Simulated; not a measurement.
(100) slab cut from the bulk of HfS, 15 Å of vacuum:

```yaml
crystal:
  lattice:
    - [3.35843, 0.00000, 0.00000]
    - [0.00000, 3.40749, 0.00000]
    - [0.00000, 0.00000, 24.69494]
  atoms:
    - { symbol: S, position: [0.00000, 0.50000, 0.30371] }
    - { symbol: Hf, position: [0.50000, 0.00000, 0.34296] }
    - { symbol: S, position: [0.50000, 0.50000, 0.42148] }
    - { symbol: Hf, position: [0.00000, 0.00000, 0.46074] }
    - { symbol: S, position: [0.00000, 0.50000, 0.53926] }
    - { symbol: Hf, position: [0.50000, 0.00000, 0.57852] }
    - { symbol: S, position: [0.50000, 0.50000, 0.65704] }
    - { symbol: Hf, position: [0.00000, 0.00000, 0.69629] }
```

Computed with DFT PBEsol, scalar-relativistic, plane waves, PAW. Plane waves to 420 eV, a k mesh through Γ of 10×10×1 on the computed 8-atom cell and Gaussian smearing (0.10 eV); no spin polarisation. The cell repeats along c with a dipole correction in the vacuum.

This base run converges in 11 iterations with a largest force of 0.335 eV/Å and a work function of 4.78 eV on the top face.

One setting at a time is then changed, some of them on purpose to poor values; changes count from the base run, energies are extrapolated to zero smearing, γ keeps the base's bulk energy, atoms stay where they are, a change of functional drops any dispersion correction, and risky runs are capped at 50 to 100 iterations.

Q: What does each change do? functional LDA; k mesh 1×1×1; cutoff 360 eV.

A:
```tsv
change	outcome	SCF iterations	ΔE (meV/atom)	Δγ (J/m²)	Δφ top (eV)	largest force (eV/Å)	largest change of a force (eV/Å)
functional LDA	converged	10			+0.10	0.332	0.267
k mesh 1×1×1	converged with warnings	34	+1097.2	+6.144		2.734	2.707
cutoff 360 eV	converged with warnings	10	+2.2		0.00	0.335	0.003
```

Spin-orbit coupling is left out, which matters for the bands of heavy elements.

Cost: 4 runs of about 4.3 core-minutes in all, on Oxide Virtual Turin-like Processor (Zen 5) (shared hosts).